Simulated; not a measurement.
# ScB2: single run

The command:

```bash
dft run input.yaml --threads 1 --pin off --max-ram 2560MiB --backend cpu --events-out ev --progress --plain --runs-dir out
```

Input:

```yaml
crystal:
  lattice:
    - [1.559781, 2.701619, 0.0]
    - [-1.559781, 2.701619, 0.0]
    - [0.0, 0.0, 3.485986]
  atoms:
    - { symbol: Xx, position: [0.0, 0.0, 0.0] }
    - { symbol: B, position: [0.3333, 0.3334, 0.5] }
    - { symbol: B, position: [0.6666, 0.6667, 0.5] }
  symmetry: { tolerance: 0.0003 }
kpoints:
  mp_grid: { grid: [7, 7, 5], shift: [0, 0, 0] }
magnetization:
  spin_polarized: false
scf:
  occupations: { method: fermi_dirac }
  max_iter: 100
hamiltonian:
  pseudopotentials: { kind: paw }
  xc: pbe
basis:
  ecutwfc: 420
output:
  forces: true
  stress: true
  eigenvalues: true
```

Origin of the cell: a database entry, scaled a little.

Output:

```
Error: YAML parse error: error: line 7 column 17: `Xx` is not an element symbol (H … Og, case-exact)
 --> <input>:7:17
  |
5 |     - [0.0, 0.0, 3.485986]
6 |   atoms:
7 |     - { symbol: Xx, position: [0.0, 0.0, 0.0] }
  |                 ^ `Xx` is not an element symbol (H … Og, case-exact)
8 |     - { symbol: B, position: [0.3333, 0.3334, 0.5] }
9 |     - { symbol: B, position: [0.6666, 0.6667, 0.5] }
  |
```

**Question.** What is wrong with this input?

**Answer.** It holds an unknown element: `crystal.atoms[0].symbol` typed as Xx. The input was rejected before any iteration.

Cost: the run behind this (3 atoms in its input) lasted 0.02 s of wall time on one thread (processor not recorded). The program was a development build.
